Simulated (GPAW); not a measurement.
# InAs (F-43m) in GPAW: notebook

One crystal, InAs, is run at these levels: PBE, LDA, PBEsol; tasks: single point, relaxation of cell and atoms.

Everything below comes from runs of GPAW 26.7.0. Logs are shortened: lines on timing, memory, paths and dates and some standing lists are left out, and cuts for length are marked. The log counts tension as positive stress, the text compression.

**Experimental background.**

A printed reference work, data compilation reports, for a bulk crystal of InAs at 4.2 K: band gap 0.418 eV (direct).

How close the calculation comes is told below.

## Step 1: The structure

Symmetry: F-43m, No. 216, cubic system. Conventional cell: a = 6.036 Å, b = 6.036 Å, c = 6.036 Å, α = 90.00°, β = 90.00°, γ = 90.00°. In (site symmetry -43m) has 4 As at 2.61 Å as nearest neighbours. As (site symmetry -43m) is surrounded by 4 In at 2.61 Å.

## Step 2: Single point, PBE

run.py

```python
from ase.dft.bandgap import bandgap
from ase.io import read, write
from ase.units import GPa
from gpaw import GPAW, PW

atoms = read('POSCAR')

calc = GPAW(mode=PW(600),
            xc='PBE',
            kpts={'size': (8, 8, 8), 'gamma': True},
            occupations={'name': 'methfessel-paxton', 'order': 0, 'width': 0.011},
            nbands=18,
            convergence={'density': 1e-05, 'energy': 1e-05},
            maxiter=150,
            txt='gpaw.txt')
atoms.calc = calc
energy = atoms.get_potential_energy()
forces = atoms.get_forces()
stress = atoms.get_stress()
calc.write('gs.gpw')
write('result.traj', atoms)
print(f'Energy: {energy:.6f} eV')
print('Forces (eV/A):')
print(forces.round(4))
print('Stress (GPa):', (stress / GPa).round(3))
print('Fermi level:', round(calc.get_fermi_level(), 4), 'eV')
print(f'Gap: {bandgap(calc)[0]:.4f} eV, direct: {bandgap(calc, direct=True)[0]:.4f} eV')
```

POSCAR

```
InAs
1.0
    0.0000000000      3.0180000000      3.0180000000
    3.0180000000      0.0000000000      3.0180000000
    3.0180000000      3.0180000000      0.0000000000
In As
1 1
Direct
    0.0000000000      0.0000000000      0.0000000000
    0.7500000000      0.7500000000      0.7500000000
```

Potentials or basis: GPAW PAW data sets (gpaw-data 1.2.1), pw.

On the command line:

```console
$ OMP_NUM_THREADS=1 python run.py
```

gpaw.txt:

```text
__  _  _
 | _ |_)|_||  |
 |__||  | ||/\| - 26.7.0

Input parameters:
  mode=PW(ecut=600.0),
  convergence={'density': 1e-05, 'energy': 1e-05},
  kpts=MonkhorstPack(size=(8, 8, 8), gamma=True),
  maxiter=150,
  nbands=18,
  occupations=Occupations(name='methfessel-paxton', order=0, width=0.011),
  xc=XC(name='PBE')

Diagonalizing LCAO Hamiltonian
Converting LCAO to pw mode

                     As

       In

Atoms  # Å, Bohr magnetons
|   | symbol |        x |        y |        z |    initial magnetic moments |
|---|--------|----------|----------|----------|-----------------------------|
| 0 |     In | 0.000000 | 0.000000 | 0.000000 | ( 0.0000,  0.0000,  0.0000) |
| 1 |     As | 4.527000 | 4.527000 | 4.527000 | ( 0.0000,  0.0000,  0.0000) |

Unit cell  # Å
| periodic |        x |        y |        z |  lengths |    angles |
|----------|----------|----------|----------|----------|-----------|
|      yes | 0.000000 | 3.018000 | 3.018000 | 4.268097 | 60.000000 |
|      yes | 3.018000 | 0.000000 | 3.018000 | 4.268097 | 60.000000 |
|      yes | 3.018000 | 3.018000 | 0.000000 | 4.268097 | 60.000000 |

Number of symmetries: 24
Symmetry operations  # r_c * U_cc + t_c -> r_c
|    | kind |            matrix            |
|----|------|------------------------------|
|  0 |  E   |  1, 0, 0,  0, 1, 0,  0, 0, 1 |
|  1 |  σ   |  1, 0, 0,  0, 0, 1,  0, 1, 0 |
|  2 |  σ   |  1, 0,-1,  0, 1,-1,  0, 0,-1 |
|  3 |  C3  |  1, 0,-1,  0, 0,-1,  0, 1,-1 |
|  4 |  C3  |  1,-1, 0,  0,-1, 1,  0,-1, 0 |
|  5 |  σ   |  1,-1, 0,  0,-1, 0,  0,-1, 1 |
|  6 |  σ   |  0, 1, 0,  1, 0, 0,  0, 0, 1 |
|  7 |  C3  |  0, 1, 0,  0, 0, 1,  1, 0, 0 |
|  8 |  C2  |  0, 1,-1,  1, 0,-1,  0, 0,-1 |
|  9 |  S4  |  0, 1,-1,  0, 0,-1,  1, 0,-1 |
| 10 |  C3  |  0, 0, 1,  1, 0, 0,  0, 1, 0 |
| 11 |  σ   |  0, 0, 1,  0, 1, 0,  1, 0, 0 |
| 12 |  S4  |  0, 0,-1,  1, 0,-1,  0, 1,-1 |
| 13 |  C3  |  0, 0,-1,  0, 1,-1,  1, 0,-1 |
| 14 |  S4  |  0,-1, 1,  1,-1, 0,  0,-1, 0 |
| 15 |  C2  |  0,-1, 1,  0,-1, 0,  1,-1, 0 |
| 16 |  C3  |  0,-1, 0,  1,-1, 0,  0,-1, 1 |
| 17 |  S4  |  0,-1, 0,  0,-1, 1,  1,-1, 0 |
| 18 |  S4  | -1, 1, 0, -1, 0, 1, -1, 0, 0 |
| 19 |  C3  | -1, 1, 0, -1, 0, 0, -1, 0, 1 |
| 20 |  C3  | -1, 0, 1, -1, 1, 0, -1, 0, 0 |
| 21 |  S4  | -1, 0, 1, -1, 0, 0, -1, 1, 0 |
| 22 |  σ   | -1, 0, 0, -1, 1, 0, -1, 0, 1 |
| 23 |  C2  | -1, 0, 0, -1, 0, 1, -1, 1, 0 |

BZ-sampling:
  Number of BZ points: 512
  Number of IBZ points: 29

  Monkhorst-Pack size: [8, 8, 8]
  Monkhorst-Pack shift: [0.0625, 0.0625, 0.0625]

K-points  # in reciprocal-cell coordinates
|     |                                coordinates |     weight |
|-----|--------------------------------------------|------------|
|   0 | (  0.00000000,   0.00000000,   0.00000000) | 0.00195312 |
|   1 | (  0.12500000,   0.12500000,   0.00000000) | 0.01171875 |
|   2 | (  0.12500000,   0.12500000,   0.12500000) | 0.01562500 |
|   3 | (  0.25000000,   0.12500000,   0.12500000) | 0.02343750 |
|   4 | (  0.25000000,   0.25000000,   0.00000000) | 0.01171875 |
|   5 | (  0.25000000,   0.25000000,   0.12500000) | 0.04687500 |
|   6 | (  0.25000000,   0.25000000,   0.25000000) | 0.01562500 |
|   7 | (  0.37500000,   0.25000000,  -0.37500000) | 0.04687500 |
|   8 | (  0.37500000,   0.25000000,   0.12500000) | 0.04687500 |
|   9 | (  0.37500000,   0.25000000,   0.25000000) | 0.04687500 |
| ... |                                            |            |
|  28 | (  0.50000000,   0.50000000,   0.50000000) | 0.00781250 |

Plane wave coefficients: 1856
Cutoff: 600.0 eV

Spin-components: 1 (collinear spins)
Bands:           18
Projectors:      11
Spin-degeneracy: 2
Datatype:        complex128

Parallelization:
  kpt:    1
  domain: 1
  band:   1

Density:
  Valence electrons: 18.0
  Components: 1
  Grid points: [25 25 25]
  Charge: 0.0  # |e|

Potential:
  Grid points: [25 25 25]

species:
  In:
    name:    Indium
    Z:       49.0
    valence: 13
    core:    36
    charge:  0.0  # [|e|]
    compensation charges:
      type: gauss
      rc: 0.36  # [Å]
      lmax: 2
    cutoffs:
      filter: 2.09  # [Å]
      core: 2.48  # [Å]
    projectors
    | kind |    occ | energy [eV] | rcut [Å] |
    |------|--------|-------------|----------|
    |   5s |  2.000 |      -8.203 |    1.185 |
    |   5p |  1.000 |      -2.521 |    1.244 |
    |   4d | 10.000 |     -18.629 |    1.148 |
    |    s |        |      19.008 |    1.185 |
    |    p |        |      24.691 |    1.244 |
    |    d |        |       8.583 |    1.148 |

    Using partial waves for In as LCAO basis

  As:
    name:    Arsenic
    Z:       33.0
    valence: 5
    core:    28
    charge:  0.0  # [|e|]
    compensation charges:
      type: gauss
      rc: 0.33  # [Å]
      lmax: 2
    cutoffs:
      filter: 1.87  # [Å]
      core: 2.96  # [Å]
    projectors
    | kind |    occ | energy [eV] | rcut [Å] |
    |------|--------|-------------|----------|
    |   4s |  2.000 |     -14.487 |    1.058 |
    |   4p |  3.000 |      -5.196 |    1.058 |
    |    s |        |      12.725 |    1.058 |
    |    p |        |      22.016 |    1.058 |
    |    d |        |       0.000 |    1.058 |

    Using partial waves for As as LCAO basis

Reference energy: -221478.393260  # eV

eigensolver:
  PPCG
  Converge bands: occupied
  niter=2

density mixing:
  MSR1-Mixer
  Pratt-step length: 0.05
  Maximum mixing coefficient: 0.75
  Old densities: 10
  SVD Regularization: 0.005
  Good broyden scale: 1.0
  Trust region scale: 1.0
  Backstep threshold: 4.0
  History deletion threshold: 6.0
  Fourier metric: weight=20.0, sigma=0.015

occupation numbers:
  Methfessel-Paxton:
    width: 0.0110  # eV
    order: 0

poisson solver:
  ecut: 4800.0  # eV

xc functional:
  name: PBE with 2 nearest neighbor stencil

convergence criteria:
- Maximum integral of absolute [dens]ity change: 1e-05 electrons / valence electron
- Maximum [total energy] change in last 3 cyles: 1e-05 eV / valence electron
- Maximum integral of absolute [eigenst]ate change: 4e-08 eV^2 / valence electron
maximum number of iterations: 150

SCF iterations
|iter     | |      energy | eigst |  dens |
|---------|-|-------------|-------|-------|
|iter:   1| |   -8.118331 | -0.34 |       |
|iter:   2| |   -8.073576 | -2.36 | -1.17 |
|iter:   3| |   -7.903419 | -1.93 | -1.21 |
|iter:   4| |   -7.904578 | -3.32 | -1.81 |
|iter:   5| |   -7.904685 | -4.10 | -2.33 |
|iter:   6| |   -7.904713c| -5.65 | -3.12 |
|iter:   7| |   -7.904716c| -6.66 | -3.56 |
|iter:   8| |   -7.904716c| -8.15c| -4.63 |
|iter:   9| |   -7.904716c| -8.40c| -5.36c|

Converged in 9 steps
Energy contributions relative to reference atoms: (reference = -221478.393260)

Energy contributions:
  Kinetic:          27.002234
  Coulomb:         -24.729313
  Zero:              0.139461
  External:          0.000000
  Xc:              -10.317081
  Entropy:          -0.000033
  Spinorbit:         0.000000
  ----------------------------
  Free energy:      -7.904732
  Extrapolated:     -7.904716

dipole moment: (-17.118219, -17.118219, -17.118219)  # |e|*Ang

Fermi level: 4.907
Eigenvalues  # (at kpt = [0.000, 0.000, 0.000])
| band index |      eig [eV] | occ [0-2] |
|------------|---------------|-----------|
|          0 |        -9.407 |     2.000 |
|        ... |               |           |
|          2 |        -9.407 |     2.000 |
|          3 |        -9.278 |     2.000 |
|          4 |        -9.278 |     2.000 |
|          5 |        -6.992 |     2.000 |
|          6 |         4.743 |     2.000 |
|          7 |         4.904 |     1.333 |
[... 8 lines left out ...]
|         16 |        15.399 |     0.000 |
|         17 |        15.399 |     0.000 |

No gap
No difference between direct/indirect transitions

Forces  # eV/Ang
|       x |       y |       z |
|---------|---------|---------|
| 0.00000 | 0.00000 | 0.00000 |  # In   0
| 0.00000 | 0.00000 | 0.00000 |  # As   1

Stress tensor  # eV/Ang^3
|         x |         y |         z |
|-----------|-----------|-----------|
| -0.025243 |  0.000000 |  0.000000 |
|  0.000000 | -0.025243 |  0.000000 |
|  0.000000 |  0.000000 | -0.025243 |

# Writing to gs.gpw (mode='')
```

It took 15 s on 1 thread of Arm Neoverse V1, shared host; peak memory 0.17 GiB.

Results:

```
Free energy            : -7.9047 eV
Pressure               : 4.0 GPa
Band gap on the k mesh : none (metal or under the smearing width)
```

Caveat: this crystal is a semiconductor, whose small gap the functional closes, so the metal is an error of the method.

## Step 3: Relaxation of cell and atoms, PBE

run.py

```python
from ase.filters import FrechetCellFilter
from ase.io import read, write
from ase.optimize import FIRE
from gpaw import GPAW, PW

atoms = read('InAs.xyz')

calc = GPAW(mode=PW(600),
            xc='PBE',
            kpts={'size': (8, 8, 8), 'gamma': True},
            occupations={'name': 'fermi-dirac', 'width': 0.05},
            nbands=18,
            convergence={'density': 1e-05, 'forces': 0.0001},
            maxiter=150,
            txt='gpaw.txt')
atoms.calc = calc
opt = FIRE(FrechetCellFilter(atoms), trajectory='relax.traj', logfile='-')
done = opt.run(fmax=0.02, steps=100)
calc.write('gs.gpw')
write('result.traj', atoms)
print('Converged:', done)
print('Cell:', atoms.cell.cellpar().round(4))
print('Volume:', round(atoms.get_volume(), 4))
print(atoms.get_scaled_positions().round(5))
```

InAs.xyz

```xyz
2
Lattice="0.0000000000 3.0180000000 3.0180000000 3.0180000000 0.0000000000 3.0180000000 3.0180000000 3.0180000000 0.0000000000" Properties=species:S:1:pos:R:3 pbc="T T T"
In     0.0000000000      0.0000000000      0.0000000000
As     4.5270000000      4.5270000000      4.5270000000
```

Potentials or basis: GPAW PAW data sets (gpaw-data 1.2.1), pw.

On the command line:

```console
$ OMP_NUM_THREADS=1 python run.py
```

Wall time 2.7 min (1 thread of Arm Neoverse V1, shared host); peak memory 0.3 GiB.

Results (log left out):

| Item | Value |
| --- | --- |
| Free energy | -7.9525 eV |
| Relaxed volume | 29.46 Å³/atom |
| Relaxed cell | a = 4.368 Å, b = 4.368 Å, c = 4.368 Å, α = 60.00°, β = 60.00°, γ = 60.00° |
| Space group after relaxing (to 0.05 Å) | F-43m (No. 216) |
| Energy gained by relaxing | 23.7 meV/atom |
| Ionic steps | 13 |
| Pressure after relaxing | 0.0 GPa |
| Band gap on the k mesh | none (metal or under the smearing width) |

The path:
| step | energy change (eV) | largest force (eV/Å) | pressure (GPa) | volume (Å³) |
| --- | --- | --- | --- | --- |
| 1 | 0.0000 | 0.0000 | 4.04 | 54.98 |
| 2 | -0.0134 | 0.0000 | 3.35 | 55.55 |
| 3 | -0.0320 | 0.0000 | 2.17 | 56.63 |
| 4 | -0.0452 | 0.0000 | 0.77 | 58.05 |
| 5 | -0.0463 | 0.0000 | -0.57 | 59.64 |
| 6 | -0.0463 | 0.0000 | -0.55 | 59.61 |
| 7 | -0.0465 | 0.0000 | -0.52 | 59.57 |
| 8 | -0.0467 | 0.0000 | -0.46 | 59.50 |
| 9 | -0.0469 | 0.0000 | -0.39 | 59.41 |
| 10 | -0.0471 | 0.0000 | -0.31 | 59.31 |
| 11 | -0.0473 | 0.0000 | -0.22 | 59.19 |
| 12 | -0.0474 | 0.0000 | -0.11 | 59.07 |
| 13 | -0.0474 | 0.0000 | 0.00 | 58.92 |

Final structure:
```cif
data_structure
_symmetry_space_group_name_H-M 'P 1'
_symmetry_Int_Tables_number 1
_cell_length_a 4.3679
_cell_length_b 4.3679
_cell_length_c 4.3679
_cell_angle_alpha 60.000
_cell_angle_beta 60.000
_cell_angle_gamma 60.000
_cell_volume 58.92
loop_
_atom_site_label
_atom_site_type_symbol
_atom_site_fract_x
_atom_site_fract_y
_atom_site_fract_z
_atom_site_occupancy
In1 In 0.00000 0.00000 0.00000 1
As1 As 0.75000 0.75000 0.75000 1
```

Levels at points of the mesh, in eV from the Fermi level:
```
           k point  band 5  band 6  band 7  band 8  band 9  band 10  band 11  band 12  band 13  band 14
(0.00, 0.00, 0.00)  -14.13  -11.52   -0.56   -0.05   -0.05    -0.05     3.81     3.81     3.81     7.27
(0.50, 0.50, 0.00)  -14.11   -9.76   -5.62   -2.18   -2.18     1.60     2.00     8.74     8.77     8.77
(0.50, 0.50, 0.50)  -14.12  -10.23   -5.51   -0.96   -0.96     0.77     4.58     4.58     6.72     8.68
```

Caveat: the real-space grid changes only in steps as the cell moves; this crystal is a semiconductor, whose small gap the functional closes, so the metal is an error of the method.

[end of part 1 of 2]
